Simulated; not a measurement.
**Na3OBr (Pm-3m): zone-centre phonons and dielectric response**

Perturbation theory with PBEsol in a plane-wave code on the PBEsol cell, ground state and force constants on a 6×6×6 mesh. The values are computed, spin-unpolarised, and not measurements.

Space group Pm-3m (No. 221), cubic; a = 4.543 Å in the conventional setting, 18.75 Å³ an atom. Around Na lie 2 O at 2.27 Å and 4 Br at 3.21 Å; around Br lie 12 Na at 3.21 Å; around O lie 6 Na at 2.27 Å.

```cif
data_structure
_symmetry_space_group_name_H-M 'Pm-3m'
_symmetry_Int_Tables_number 221
_cell_length_a 4.5429
_cell_length_b 4.5429
_cell_length_c 4.5429
_cell_angle_alpha 90.000
_cell_angle_beta 90.000
_cell_angle_gamma 90.000
_cell_volume 93.76
loop_
_atom_site_label
_atom_site_type_symbol
_atom_site_symmetry_multiplicity
_atom_site_Wyckoff_symbol
_atom_site_fract_x
_atom_site_fract_y
_atom_site_fract_z
_atom_site_occupancy
Na1 Na 3 c 0.00000 0.50000 0.50000 1
Br1 Br 1 a 0.00000 0.00000 0.00000 1
O1 O 1 b 0.50000 0.50000 0.50000 1
```

Optical modes without the longitudinal term:
```tsv
ω (cm⁻¹)	degeneracy	IR intensity, summed over the level ((D/Å)²/amu)
88	3	4.26
113	3	0.00
210	3	6.41
369	3	15.81
```

All optical modes at Γ are real, from 88 to 369 cm⁻¹ without the longitudinal term; this says nothing of other wave vectors. With the long-range field the highest mode reaches 425 cm⁻¹. Of the real levels 3 are infrared active, the strongest at 369 cm⁻¹.

ε∞: 3.26 in all directions. With the ions relaxed, ε⁰ is 9.4 in all directions. Born charges, averaged over directions: Na +1.03, Br -1.22, O -1.89 e.

For comparison, on the r2SCAN cell the mean ε∞ is 2.92 with r2SCAN (ground state on 6×6×6; least gap 2.61 eV in its run on 6×6×6 and the special points), 3.21 with PBE (ground state on 6×6×6; least gap 2.02 eV in its run on 6×6×6 and the special points).

Spin-orbit coupling is left out.

Cost: 8 timed runs behind this needed 1.7 to 42 s of wall time each (median 7.3 s), on 4 threads of Arm Neoverse V1. Among them: PBE band structure (5 atoms), 1.7 s; PBEsol relaxation (5 atoms), 2.8 s; r2SCAN single point (5 atoms), 3.7 s; PBE relaxation (5 atoms), 5.1 s; r2SCAN relaxation (5 atoms), 9.6 s; PBEsol phonon run, 40 s. Launch command: `dft run input.yaml --threads 4 --pin off --max-ram 5529MiB --backend cpu --events-out ev --progress --plain --runs-dir out`. The times give a sense of scale, and aren't a controlled comparison. The hosts were shared, and the program was a development build.
